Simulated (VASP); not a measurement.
A calculation with VASP 6.6.1 of In3Pd2 (native input, structure from a POSCAR):

Contents of INCAR:

```
SYSTEM = In3Pd2
  PREC = Accurate
  ENCUT = 520
  EDIFF = 1E-6
  ISMEAR = 0
  SIGMA = 0.02
  LREAL = .FALSE.
  LASPH = .TRUE.
  NELM = 100
  ALGO = Normal
  ISIF = 2
  LWAVE = .FALSE.
  LCHARG = .FALSE.
  GGA = PE
  NBANDS = 38
```

File KPOINTS:

```
regular mesh
0
G
  7 7 5
  0 0 0
```

Contents of POSCAR:

```
In3Pd2
1.0
    4.5612204187      0.0000000000      0.0000000000
   -2.2806102093      3.9501327548      0.0000000000
    0.0000000000      0.0000000000      5.5636845500
In Pd
3 2
Cartesian
    2.2806102096      1.3167109181      1.9757616925
   -0.0000000002      2.6334218367      3.5879228575
    0.0000000000      0.0000000000      0.0000000000
    2.2806102096      1.3167109181      4.7290254342
   -0.0000000002      2.6334218367      0.8346591158
```

Potentials or basis: VASP PAW PBE potentials, release 64 (In_d, Pd).

Launch:

```sh
$ cat potpaw_PBE.64/In_d/POTCAR potpaw_PBE.64/Pd/POTCAR > POTCAR
$ mpirun -np 1 vasp_std > vasp.out
```

The cell comes from a database or a generator and needn't be the stable form of this composition.

Q: Write the same calculation in another form: ASE script, structure typed inline.

A: As run:

File run.py:

```python
from ase import Atoms
from ase.calculators.vasp import Vasp
from ase.dft.bandgap import bandgap

atoms = Atoms(
    ['In', 'In', 'In', 'Pd', 'Pd'],
    cell=[[4.5612204187, 0.0, 0.0], [-2.2806102093, 3.9501327548, 0.0], [0.0, 0.0, 5.56368455]],
    scaled_positions=[[0.6666666667, 0.3333333333, 0.35511749], [0.3333333333, 0.6666666667, 0.64488251], [0.0, 0.0, 0.0], [0.6666666667, 0.3333333333, 0.84998087], [0.3333333333, 0.6666666667, 0.15001913]],
    pbc=True,
)
calc = Vasp(
    directory='calc',
    xc='pbe',
    pp='PBE',
    setups='materialsproject',
    prec='Accurate',
    encut=520,
    ediff=1e-06,
    ismear=0,
    sigma=0.02,
    lreal=False,
    lasph=True,
    nelm=60,
    algo='Normal',
    isif=2,
    lwave=False,
    lcharg=True,
    lelf=True,
    lvhar=True,
    kpts=[7, 7, 5],
    gamma=True,
    nbands=38,
)
atoms.calc = calc

print('energy (eV):', atoms.get_potential_energy())
print('free energy (eV):', atoms.get_potential_energy(force_consistent=True))
print('forces (eV/A):')
print(atoms.get_forces())
print('stress (eV/A^3, Voigt):', atoms.get_stress())
print('Fermi level (eV):', calc.get_fermi_level())
gap, top, bottom = bandgap(calc)
print('band gap (eV):', gap, 'from (spin, k, band)', top, 'to', bottom)
```

Potentials or basis: VASP PAW PBE potentials, release 64 (In_d, Pd).

The run is started by

```bash
$ python run.py
```

Both were run:

|  | native input, structure from a POSCAR | ASE script, structure typed inline |
| --- | --- | --- |
| Pressure | 3.0 GPa | 3.0 GPa |
| Largest force | 0.028 eV/Å | 0.028 eV/Å |
| Band gap on the k mesh | none (metal or under the smearing width) | none (metal or under the smearing width) |

Keys that steer only the numerical path or the files written may differ.

Run times: two timed runs behind this (PBE single point; inputs of 5 atoms) needed 90 s of wall time each, on one MPI rank of Intel Xeon Platinum 8488C (Sapphire Rapids). The hosts were shared with other jobs, which can slow a run.
